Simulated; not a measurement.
HgF2 (P4_2/mnm) from a database structure, relaxed with r2SCAN+rVV10. It is tetragonal, P4_2/mnm (No. 136); conventional cell a = 4.917 Å, c = 4.044 Å, 16.30 Å³ an atom. Hg is surrounded by 6 F at 2.09–2.45 Å; F is surrounded by 3 Hg at 2.09–2.45 Å.

The axes x, y and z are those of this cell:
```xyz
6
Lattice="4.9172 0.0000 0.0000 0.0000 4.9172 0.0000 0.0000 0.0000 4.0444" Properties=species:S:1:pos:R:3 pbc="T T T"
Hg    0.0000    0.0000    0.0000
Hg    2.4586    2.4586    2.0222
F     1.4791    1.4791    0.0000
F     3.4381    3.4381    0.0000
F     3.9377    0.9795    2.0222
F     0.9795    3.9377    2.0222
```

Unstrained: The HSE06 gap is indirect, 2.732 eV (Γ–Z (0.20 of the way from Γ) to Γ), below the direct gap of 2.790 eV at Γ. Meshes: HSE06 4×4×4. Strains are changes of length per length. After each strain the atoms were relaxed again with r2SCAN+rVV10 in this cell and within any symmetry left, so distortions that break it or need a larger cell weren't tested; points keep the names that they have in the unstrained zone. Calculated for a static, non-magnetic cell.

Question: Apply uniaxial -0.34 % along y, other directions held. How far does the gap move, against the unstrained cell?

Answer: HSE06: the gap goes from 2.732 to 2.749 eV (+0.017 eV).

Question: Estimate what isotropic +5.36 % on every length does to the gap.

Answer: HSE06: the gap goes from 2.732 to 3.815 eV (+1.083 eV); the edges go from Γ–Z (0.20) → Γ to R → Γ.

Question: Estimate what uniaxial -0.35 % along x, other directions held does to the gap.

Answer: HSE06: the gap goes from 2.732 to 2.744 eV (+0.012 eV).

Spin-orbit coupling is left out; in compounds of Pb, Bi, Tl or Hg it can lower a gap by up to about 1 eV, split its edges or invert the bands.

Where an edge lies off the special points, it is a point of the mesh or the k point where a search put PBE's edge or least direct gap, reused for the other functionals, whose own edges may lie a little apart.

The meshes of the hybrids are coarse, so their gaps aren't converged to the digits shown.

Run times: 4 timed runs behind this (HSE06 single point; inputs of 6 atoms) took 50 to 67 s of wall time each, on 4 threads of Arm Neoverse V1. Launch command: `dft run input.yaml --threads 4 --pin off --max-ram 4608MiB --backend cpu --events-out ev --progress --plain --runs-dir out`. The hosts were shared, and the program was a development build.
